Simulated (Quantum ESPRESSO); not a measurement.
# Ti2C (R-3m) in Quantum ESPRESSO: runs at scaled volumes

Single points of Ti2C at other volumes, in PBE.

Everything below comes from runs of Quantum ESPRESSO 7.5. Logs are shortened: lines on timing, memory, paths and dates and some standing lists are left out, and cuts for length are marked.

## (1) Starting point

Symmetry: R-3m, No. 166, trigonal system. Conventional cell: a = 3.081 Å, b = 3.081 Å, c = 14.441 Å, α = 90.00°, β = 90.00°, γ = 120.00°. Ti (site symmetry 3m) is surrounded by 3 C at 2.11 Å. C (site symmetry -3m) has 6 Ti at 2.11 Å as nearest neighbours.

The cell comes from a database or a generator and needn't be the stable form of this composition.

## (2) Single point, PBE, 12.40 Å³/atom

Input file pw.in:

```
&CONTROL
  calculation = 'scf'
  prefix = 'pwscf'
  outdir = './tmp'
  pseudo_dir = './pseudo'
  tprnfor = .true.
  tstress = .true.
  disk_io = 'nowf'
/
&SYSTEM
  ibrav = 0
  nat = 3
  ntyp = 2
  ecutwfc = 55
  ecutrho = 440
  nbnd = 21
  occupations = 'smearing'
  smearing = 'fd'
  degauss = 0.00367493
/
&ELECTRONS
  conv_thr = 6d-10
  electron_maxstep = 120
  mixing_beta = 0.5
/
ATOMIC_SPECIES
Ti    47.8670 ti_pbe_v1.4.uspp.F.UPF
C     12.0110 C.pbe-n-kjpaw_psl.1.0.0.UPF
CELL_PARAMETERS angstrom
   1.5092465358    0.8713638937    4.7155020782
  -1.5092465358    0.8713638937    4.7155020782
   0.0000000000   -1.7427277875    4.7155020782
ATOMIC_POSITIONS crystal
Ti     0.7545021700    0.7545021700    0.7545021700
Ti     0.2454978300    0.2454978300    0.2454978300
C      0.5000000000    0.5000000000    0.5000000000
K_POINTS automatic
10 10 10 0 0 0
```

Potentials or basis: SSSP 1.3 efficiency PBE.

Launch:

```console
OMP_NUM_THREADS=1 pw.x -in pw.in > pw.out
```

pw.out:

```text
This program is part of the open-source Quantum ESPRESSO suite
     for quantum simulation of materials; please cite
         "P. Giannozzi et al., J. Phys.:Condens. Matter 21 395502 (2009);
         "P. Giannozzi et al., J. Phys.:Condens. Matter 29 465901 (2017);
         "P. Giannozzi et al., J. Chem. Phys. 152 154105 (2020);
     in publications or presentations arising from this work. More details at

     file C.pbe-n-kjpaw_psl.1.0.0.UPF: wavefunction(s)  2S 2P renormalized
     Message from routine setup:
     using ibrav=0 with symmetry is DISCOURAGED, use correct ibrav instead

     G-vector sticks info
     --------------------
     sticks:   dense  smooth     PW     G-vecs:    dense   smooth      PW
     Sum        1811     911    291                39125    13897    2641

     Using Slab Decomposition

     bravais-lattice index     =            0
     lattice parameter (alat)  =       9.5001  a.u.
     unit-cell volume          =     251.0935 (a.u.)^3
     number of atoms/cell      =            3
     number of atomic types    =            2
     number of electrons       =        28.00
     number of Kohn-Sham states=           21
     kinetic-energy cutoff     =      55.0000  Ry
     charge density cutoff     =     440.0000  Ry
     scf convergence threshold =      6.0E-10
     mixing beta               =       0.5000
     number of iterations used =            8  plain     mixing
     Exchange-correlation= SLA  PW   PBX  PBC
                           (   1   4   3   4   0   0   0)

     celldm(1)=   9.500091  celldm(2)=   0.000000  celldm(3)=   0.000000
     celldm(4)=   0.000000  celldm(5)=   0.000000  celldm(6)=   0.000000

     crystal axes: (cart. coord. in units of alat)
               a(1) = (   0.300214   0.173329   0.937992 )
               a(2) = (  -0.300214   0.173329   0.937992 )
               a(3) = (   0.000000  -0.346658   0.937992 )

     reciprocal axes: (cart. coord. in units 2 pi/alat)
               b(1) = (  1.665477  0.961564  0.355369 )
               b(2) = ( -1.665477  0.961564  0.355369 )
               b(3) = (  0.000000 -1.923128  0.355369 )

     PseudoPot. # 1 for Ti read from file:
     ti_pbe_v1.4.uspp.F.UPF
     Pseudo is Ultrasoft + core correction, Zval = 12.0
     Generated by new atomic code, or converted to UPF format
     Using radial grid of  851 points,  6 beta functions with:
                l(1) =   0
                l(2) =   0
                l(3) =   1
                l(4) =   1
                l(5) =   2
                l(6) =   2
     Q(r) pseudized with  6 coefficients,  rinner =    1.000   1.000   1.000
                                                       1.000   1.000

     PseudoPot. # 2 for C  read from file:
     C.pbe-n-kjpaw_psl.1.0.0.UPF
     Pseudo is Projector augmented-wave + core cor, Zval =  4.0
     Generated using "atomic" code by A. Dal Corso  v.5.1
     Shape of augmentation charge: PSQ
     Using radial grid of 1073 points,  4 beta functions with:
                l(1) =   0
                l(2) =   0
                l(3) =   1
                l(4) =   1
     Q(r) pseudized with 0 coefficients

     atomic species   valence    mass     pseudopotential
     Ti               12.00    47.86700     Ti( 1.00)
     C                 4.00    12.01100     C ( 1.00)

     12 Sym. Ops., with inversion, found

   Cartesian axes

     site n.     atom                  positions (alat units)
         1        Ti     tau(   1) = (   0.0000000  -0.0000000   2.1231505  )
         2        Ti     tau(   2) = (   0.0000000  -0.0000000   0.6908248  )
         3        C      tau(   3) = (   0.0000000  -0.0000000   1.4069877  )

     number of k points=   116  Fermi-Dirac smearing, width (Ry)=  0.0037

     Number of k-points >= 100: set verbosity='high' to print them.

     Dense  grid:    39125 G-vectors     FFT dimensions: (  64,  64,  64)

     Smooth grid:    13897 G-vectors     FFT dimensions: (  45,  45,  45)

     Check: negative core charge=   -0.000005

     Initial potential from superposition of free atoms

     starting charge      25.9999, renormalised to      28.0000

     negative rho (up, down):  2.813E-03 0.000E+00
     Starting wfcs are   24 randomized atomic wfcs

     Self-consistent Calculation

     iteration #  1     ecut=    55.00 Ry     beta= 0.50
     Davidson diagonalization with overlap
     ethr =  1.00E-02,  avg # of iterations =  3.0

     negative rho (up, down):  3.537E-03 0.000E+00

     total energy              =    -256.46063321 Ry
     estimated scf accuracy    <       1.65980652 Ry

     iteration #  2     ecut=    55.00 Ry     beta= 0.50
     Davidson diagonalization with overlap
     ethr =  5.93E-03,  avg # of iterations =  3.5

     negative rho (up, down):  2.415E-03 0.000E+00

     total energy              =    -256.83442029 Ry
     estimated scf accuracy    <       1.22241506 Ry

     iteration #  3     ecut=    55.00 Ry     beta= 0.50
     Davidson diagonalization with overlap
     ethr =  4.37E-03,  avg # of iterations =  3.4

     negative rho (up, down):  2.071E-03 0.000E+00

     total energy              =    -257.07596943 Ry
     estimated scf accuracy    <       0.02734101 Ry

     iteration #  4     ecut=    55.00 Ry     beta= 0.50
     Davidson diagonalization with overlap
     ethr =  9.76E-05,  avg # of iterations =  2.8

     negative rho (up, down):  1.833E-03 0.000E+00

     total energy              =    -257.08034947 Ry
     estimated scf accuracy    <       0.00450999 Ry

     iteration #  5     ecut=    55.00 Ry     beta= 0.50
     Davidson diagonalization with overlap
     ethr =  1.61E-05,  avg # of iterations =  4.2

     negative rho (up, down):  1.700E-03 0.000E+00

     total energy              =    -257.08137625 Ry
     estimated scf accuracy    <       0.00077170 Ry

     iteration #  6     ecut=    55.00 Ry     beta= 0.50
     Davidson diagonalization with overlap
     ethr =  2.76E-06,  avg # of iterations =  4.3

     negative rho (up, down):  1.690E-03 0.000E+00

     total energy              =    -257.08156099 Ry
     estimated scf accuracy    <       0.00019371 Ry

     iteration #  7     ecut=    55.00 Ry     beta= 0.50
     Davidson diagonalization with overlap
     ethr =  6.92E-07,  avg # of iterations =  3.5

     negative rho (up, down):  1.680E-03 0.000E+00

     total energy              =    -257.08160291 Ry
     estimated scf accuracy    <       0.00000484 Ry

     iteration #  8     ecut=    55.00 Ry     beta= 0.50
     Davidson diagonalization with overlap
     ethr =  1.73E-08,  avg # of iterations =  2.6

     negative rho (up, down):  1.680E-03 0.000E+00

     total energy              =    -257.08160310 Ry
     estimated scf accuracy    <       0.00000127 Ry

     iteration #  9     ecut=    55.00 Ry     beta= 0.50
     Davidson diagonalization with overlap
     ethr =  4.54E-09,  avg # of iterations =  3.3

     negative rho (up, down):  1.681E-03 0.000E+00

     total energy              =    -257.08160343 Ry
     estimated scf accuracy    <       0.00000008 Ry

     iteration # 10     ecut=    55.00 Ry     beta= 0.50
     Davidson diagonalization with overlap
     ethr =  2.91E-10,  avg # of iterations =  2.1

     negative rho (up, down):  1.680E-03 0.000E+00

     total energy              =    -257.08160343 Ry
     estimated scf accuracy    <       0.00000002 Ry

     iteration # 11     ecut=    55.00 Ry     beta= 0.50
     Davidson diagonalization with overlap
     ethr =  7.62E-11,  avg # of iterations =  3.2

     negative rho (up, down):  1.680E-03 0.000E+00

     total energy              =    -257.08160343 Ry
     estimated scf accuracy    <          9.8E-10 Ry

     iteration # 12     ecut=    55.00 Ry     beta= 0.50
     Davidson diagonalization with overlap
     ethr =  3.49E-12,  avg # of iterations =  3.2

     negative rho (up, down):  1.680E-03 0.000E+00

     End of self-consistent calculation

     Number of k-points >= 100: set verbosity='high' to print the bands.

     the Fermi energy is    14.3025 ev

!    total energy              =    -257.08160343 Ry
     estimated scf accuracy    <          6.1E-11 Ry
     smearing contrib. (-TS)   =      -0.00114367 Ry
     internal energy E=F+TS    =    -257.08045976 Ry

     The total energy is F=E-TS. E is the sum of the following terms:
     one-electron contribution =     -77.57593455 Ry
     hartree contribution      =      51.14796398 Ry
     xc contribution           =     -40.90399813 Ry
     ewald contribution        =    -183.57218927 Ry
     one-center paw contrib.   =      -6.17630180 Ry

     convergence has been achieved in  12 iterations

     negative rho (up, down):  1.680E-03 0.000E+00

     Forces acting on atoms (cartesian axes, Ry/au):

     atom    1 type  1   force =     0.00000000    0.00000000   -0.02915665
     atom    2 type  1   force =     0.00000000    0.00000000    0.02915665
     atom    3 type  2   force =    -0.00000000   -0.00000000   -0.00000000

     Total force =     0.041234     Total SCF correction =     0.000008

     Computing stress (Cartesian axis) and pressure

     negative rho (up, down):  1.680E-03 0.000E+00
          total   stress  (Ry/bohr**3)                   (kbar)     P=      136.31
   0.00093129   0.00000000   0.00000000          137.00        0.00        0.00
   0.00000000   0.00093129   0.00000000            0.00      137.00        0.00
   0.00000000   0.00000000   0.00091727            0.00        0.00      134.94

=------------------------------------------------------------------------------=
   JOB DONE.
=------------------------------------------------------------------------------=
```

Run time: 3.1 min. Hardware: 1 thread of Arm Neoverse V1, shared host; peak memory 0.25 GiB.

Results:

| Property | Result |
| --- | --- |
| Free energy | -3497.7734 eV |
| Pressure | 13.6 GPa |
| Largest force | 0.750 eV/Å |
| Band gap on the k mesh | none (metal or under the smearing width) |

## (3) Single point, PBE, 12.67 Å³/atom

pw.in: that of step 2 with these lines changed.

```diff
@@ -29,5 +29,5 @@
 CELL_PARAMETERS angstrom
-   1.5092465358    0.8713638937    4.7155020782
-  -1.5092465358    0.8713638937    4.7155020782
-   0.0000000000   -1.7427277875    4.7155020782
+   1.5198753828    0.8775004613    4.7487109334
+  -1.5198753828    0.8775004613    4.7487109334
+   0.0000000000   -1.7550009228    4.7487109334
 ATOMIC_POSITIONS crystal
```

Potentials or basis: SSSP 1.3 efficiency PBE.

Launch:

```console
OMP_NUM_THREADS=1 pw.x -in pw.in > pw.out
```

Wall time 3.1 min (1 thread of Arm Neoverse V1, shared host); peak memory 0.26 GiB.

The run converged. Its results:

```yaml
Free_energy: -3497.8290 eV
Pressure: 8.8 GPa
Largest_force: 0.489 eV/Å
Band_gap_on_the_k_mesh: none (metal or under the smearing width)
```

## (4) Single point, PBE, 12.93 Å³/atom

pw.in: that of step 3 with these lines changed.

```diff
@@ -29,5 +29,5 @@
 CELL_PARAMETERS angstrom
-   1.5198753828    0.8775004613    4.7487109334
-  -1.5198753828    0.8775004613    4.7487109334
-   0.0000000000   -1.7550009228    4.7487109334
+   1.5303576132    0.8835523799    4.7814616989
+  -1.5303576132    0.8835523799    4.7814616989
+   0.0000000000   -1.7671047599    4.7814616989
 ATOMIC_POSITIONS crystal
```

Launch:

```console
OMP_NUM_THREADS=1 pw.x -in pw.in > pw.out
```

Run time: 3.2 min. Hardware: 1 thread of Arm Neoverse V1, shared host; peak memory 0.26 GiB.

Results (log left out):

```
Free energy            : -3497.8620 eV
Pressure               : 4.5 GPa
Largest force          : 0.248 eV/Å
Band gap on the k mesh : none (metal or under the smearing width)
```

## (5) Single point, PBE, 13.19 Å³/atom

pw.in: that of step 4 with these lines changed.

```diff
@@ -29,5 +29,5 @@
 CELL_PARAMETERS angstrom
-   1.5303576132    0.8835523799    4.7814616989
-  -1.5303576132    0.8835523799    4.7814616989
-   0.0000000000   -1.7671047599    4.7814616989
+   1.5406981810    0.8895225095    4.8137698526
+  -1.5406981810    0.8895225095    4.8137698526
+   0.0000000000   -1.7790450191    4.8137698526
 ATOMIC_POSITIONS crystal
```

Launch:

```console
OMP_NUM_THREADS=1 pw.x -in pw.in > pw.out
```

Run time: 3.2 min. Hardware: 1 thread of Arm Neoverse V1, shared host; peak memory 0.27 GiB.

It converged, with:

```yaml
Free_energy: -3497.8747 eV
Pressure: 0.6 GPa
Largest_force: 0.025 eV/Å
Band_gap_on_the_k_mesh: none (metal or under the smearing width)
```
